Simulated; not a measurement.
The system is Na3Cl.

```xyz
4
Lattice="3.4864 0.0000 0.0000 0.0000 3.4864 0.0000 0.0000 0.0000 9.4870" Properties=species:S:1:pos:R:3 pbc="T T T"
Cl    0.0000    0.0000    0.0000
Na    1.7432    1.7432    1.6539
Na    1.7432    1.7432    7.8331
Na    0.0000    0.0000    4.7435
```

The cell comes from a database or a generator and needn't be the stable form of this composition.

Base run:

```yaml
Program: an electronic-structure code
Functional: r2SCAN
Potentials_or_basis: all-electron LAPW, scalar-relativistic
Cutoff: 135 eV
Density_cutoff: 542 eV
Basis_error_allowed: 0.002 eV/atom
k_mesh: 8 × 8 × 3
Occupations: fermi-dirac, width 0.05 eV
Spin: no spin polarisation
```

Its results: pressure 0.3 GPa; largest force 0.031 eV/Å.

Problem. After a change of settings the same cell gave: pressure -1.0 GPa; largest force 0.007 eV/Å. Which change was it?
A. functional from r2SCAN to LDA
B. functional from r2SCAN to PBEsol
C. functional from r2SCAN to PBEsol; basis error allowed from 0.002 eV/atom to 0.001 eV/atom

Solution. A.

Not every run made on this cell is shown here.

Wall time of the runs with 4 atoms in the input: PBEsol single point, 5.5 s; LDA band structure, 13 s; PBEsol band structure, 14 s; r2SCAN band structure, 16 s. They ran on 2 threads of Arm Neoverse V2 or Intel Xeon at 2.5 GHz (Skylake/Cascade Lake). This isn't a like-for-like benchmark. The hosts were shared, and the program was a development build.
